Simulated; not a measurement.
This script makes relaxations under a series of pressures of RbCdF₃, space group Pm-3m with the program's Python interface.

The script, `run_compress.py`:
```python
# -*- coding: utf-8 -*-
import dft as az
import numpy as np
import pandas as pd

def edges_and_angles(cell):
    cell = np.asarray(cell)
    a, b, c = np.linalg.norm(cell, axis=1)
    cosines = cell[1] @ cell[2] / (b * c), cell[0] @ cell[2] / (a * c), cell[0] @ cell[1] / (a * b)
    return (a, b, c, *np.degrees(np.arccos(cosines)))

cell = (
    az.Lattice.of([4.424981, 0.0, 0.0], [0.0, 4.424981, 0.0], [0.0, 0.0, 4.424981])
    .atom("Rb", [0.0, 0.0, 0.0])
    .atom("Cd", [0.5, 0.5, 0.5])
    .atom("F", [0.0, 0.5, 0.5])
    .atom("F", [0.5, 0.0, 0.5])
    .atom("F", [0.5, 0.5, 0.0])
)

model = (
    cell.calculation()
    .occupations(az.OccupationsMethod.FIXED)
    .kpoints(4, 4, 4)
    .functional("PBEsol")
)

rows = []
for pressure in [0, 10, 20, 30, 40]:
    outcome = model.relax(cell=True, pressure=pressure, max_steps=40).run(threads=1, pin="off")
    cell = outcome.lattice.cell_ang
    n_atoms = len(outcome.lattice.sites)
    volume = abs(np.linalg.det(cell)) / n_atoms
    enthalpy = outcome.report["free_energy_ev"] / n_atoms + pressure * volume / 160.21766
    rows.append((pressure, volume, enthalpy, *edges_and_angles(cell)))
    print(f"{pressure} GPa done: {volume:.4f} A^3/atom")

table = pd.DataFrame(rows, columns=["P_GPa", "V_A3_atom", "H_eV_atom", "a", "b", "c", "alpha", "beta", "gamma"])
print(table.round(4).to_string(index=False))
p, v = np.array([row[0] for row in rows], float), np.array([row[1] for row in rows])
print("mean bulk modulus between rows (GPa):", np.round(-np.diff(p) / np.diff(np.log(v)), 1))
```

Its results, one of them left out:

| P (GPa) | relaxed V (Å³/atom) |
| --- | --- |
| 0 | 17.164 |
| 10 | 15.232 |
| 20 | 14.091 |
| 30 | 13.288 |
| 40 | ? |

What volume does the cell relax to at 40 GPa?

Murnaghan's form V = V0 (1 + B' P / B0)^(-1/B') through the 4 rows shown gives V0 = 17.163 Å³, B0 = 64.2 GPa and B' = 4.32, and so 12.684 Å³ an atom at 40 GPa. The run gave 12.671 Å³, 0.10 % away.

What to keep in mind:
- At a fixed pressure a relaxation lowers the enthalpy F + PV, while F alone can rise.
- The structure comes from a database of computed cells and needn't be a stable or known phase.
- Symmetry holds the cell in this phase, whether or not it is the stable one at each pressure.
- Run time: 50 s on 1 thread of Arm Neoverse V1, on a shared host, peak memory 0.46 GiB.

(A comment or docstring line of the script was reworded after the run, the code is as it ran.)
